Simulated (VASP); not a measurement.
Runs of VASP 6.6.1 on CeB2Rh3. Symmetry: P6/mmm, No. 191, hexagonal system. The conventional cell has a = 5.499 Å, b = 5.499 Å, c = 3.085 Å, α = 90.00°, β = 90.00°, γ = 120.00°. Ce (site symmetry 6/mmm) has 2 Ce at 3.08 Å and 12 Rh at 3.15 Å and 6 B at 3.17 Å as nearest neighbours. Around Rh (site symmetry mmm) lie 4 B at 2.21 Å. B (site symmetry -6m2) has 6 Rh at 2.21 Å as nearest neighbours. 

| task | level | spin | cell | k mesh | cutoff (eV) | smearing | mesh quality | gap on the mesh (eV) | pressure (GPa) | moment (μB) | relaxed volume (Å³/atom) |
| --- | --- | --- | --- | --- | --- | --- | --- | --- | --- | --- | --- |
| band structure | RPBE | collinear, ferromagnetic start | as given | 6 × 6 × 9 | 520 | fermi-dirac 0.05 eV | not flagged | - | 3.5 | 0.79 | - |
| relaxation of cell and atoms | revPBE | collinear, ferromagnetic start | relaxed | 5 × 5 × 7 | 600 | fermi-dirac 0.05 eV | not flagged | none | 0.2 | 0.00 | 13.61 |
| band structure | revPBE | collinear, ferromagnetic start | as given | 6 × 6 × 9 | 520 | fermi-dirac 0.05 eV | not flagged | - | - | 0.00 | - |
| band structure | PBEsol | collinear, ferromagnetic start, SOC | as given | 4 × 4 × 5 | 520 | fermi-dirac 0.05 eV | coarse | - | -7.5 | 0.00 | - |
| relaxation of cell and atoms | RPBE | collinear, ferromagnetic start | relaxed | 5 × 5 × 7 | 600 | fermi-dirac 0.05 eV | not flagged | none | 0.0 | 0.00 | 13.69 |
| relaxation of cell and atoms | BLYP | collinear, ferromagnetic start | relaxed | 5 × 5 × 7 | 600 | fermi-dirac 0.05 eV | not flagged | none | 0.0 | 0.00 | 14.16 |
| single point | PBE | collinear, ferromagnetic start | as given | 6 × 6 × 9 | 520 | gaussian 0.011 eV | not flagged | none | -0.2 | (a) | - |
| band structure | BLYP | collinear, ferromagnetic start | as given | 6 × 6 × 9 | 520 | fermi-dirac 0.05 eV | not flagged | - | (b) | 0.00 | - |

Alike in all rows: potentials or basis VASP PAW PBE potentials, release 64 (Ce, Rh_pv, B).

Task: Fill in the values left out.

Result: (a) 0.84; (b) 9.8.

Caveats: some runs use coarse meshes; the magnetic or orbital state may not be the lowest; without U or exact exchange the f levels are misplaced, which can close gaps and shift moments and volumes; the PAW data sets were made with another functional, which shifts forces and pressure a little (some runs); spin-orbit coupling is left out, which moves the levels of the heavy elements (some runs).

A k mesh can miss the band edges, and rows without SOC leave out spin-orbit coupling on Ce, Rh.

A gap of «none» marks a metal or a gap under the smearing width.

Run times: 8 timed runs behind this (inputs of 6 atoms) took 6 to 48 min of wall time each (median 13 min), on one MPI rank of Intel Xeon 6975P-C (Granite Rapids). For example: PBE single point, 6 min; revPBE band structure, 8.1 min; revPBE cell relaxation, 12 min; BLYP band structure, 14 min; BLYP cell relaxation, 23 min; PBEsol band structure with spin-orbit coupling, 48 min. Launch command of the longest: `mpirun -np 1 vasp_ncl > vasp.out`. Each time covers all that its run computed. The hosts were shared with other jobs.
